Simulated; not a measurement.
# Sensitivity of the gradients in LiBeH3 to the input

Cell: a Materials Project structure (computed, not necessarily an observed phase).

Space group P-1 (No. 2); a = 4.6995, b = 6.1779, c = 6.5120 Å, α = 96.64°, β = 100.23°, γ = 106.85°.

| site | Wyckoff | site symmetry | x | y | z |
| --- | --- | --- | --- | --- | --- |
| Li1 | 2i | 1 | 0.7708 | 0.3321 | 0.1867 |
| Li2 | 2i | 1 | 0.5794 | 0.3151 | 0.6635 |
| Be5 | 2i | 1 | 0.0877 | 0.2081 | 0.8716 |
| Be6 | 2i | 1 | 0.2375 | 0.1910 | 0.2594 |
| H9 | 2i | 1 | 0.8334 | 0.6115 | 0.6612 |
| H10 | 2i | 1 | 0.7360 | 0.6269 | 0.2289 |
| H11 | 2i | 1 | 0.1759 | 0.7397 | 0.0936 |
| H12 | 2i | 1 | 0.4808 | 0.8143 | 0.6221 |
| H13 | 2i | 1 | 0.6932 | 0.8042 | 0.9465 |
| H16 | 2i | 1 | 0.0277 | 0.9934 | 0.7291 |

One atom of each set is listed.

Reference run. Method: Kohn–Sham DFT, PBE, plane waves and PAW, scalar-relativistic, 420 eV cutoff, Γ-centred 6×5×5 k-points, Fermi–Dirac smearing 0.02 eV.

(1) The input is changed as follows: `scf.mixing.preconditioner`: not typed → kerker. What happens to V_zz (10²¹ V/m²) and η?

Results:

(1) 

```
site  V_zz reference  η reference  V_zz changed  η changed
 Li1          -0.051         0.97        -0.051       0.97
 Li2          -0.075         0.57        -0.075       0.57
 Be5           -0.31         1.00         -0.31       1.00
 Be6           -0.31         0.84         -0.31       0.84
  H9            0.84         0.39          0.84       0.39
 H10            0.89         0.54          0.89       0.54
 H11            0.90         0.50          0.90       0.50
 H12            0.80         0.39          0.80       0.39
 H13            1.17         0.55          1.17       0.55
 H16            1.08         0.54          1.08       0.54
```

All printed values agree. Mixing, solver and start steer the path to self-consistency, not the state that is reached here. SCF iterations: 6 and 7.

On the reference run: With these PAW files V_zz is typically within 2 to 3 % of all-electron values, but misses above 10 % occur on Li.

Run times: of two timed runs behind this (inputs of 20 atoms), the shorter took 34 s of wall time and the longer 38 s, on one thread of Arm Neoverse V1. Launch command: `dft run input.yaml --threads 1 --pin off --max-ram 2560MiB --backend cpu --events-out ev --progress --plain --runs-dir out`. The hosts were shared with other jobs. The program was a development build.
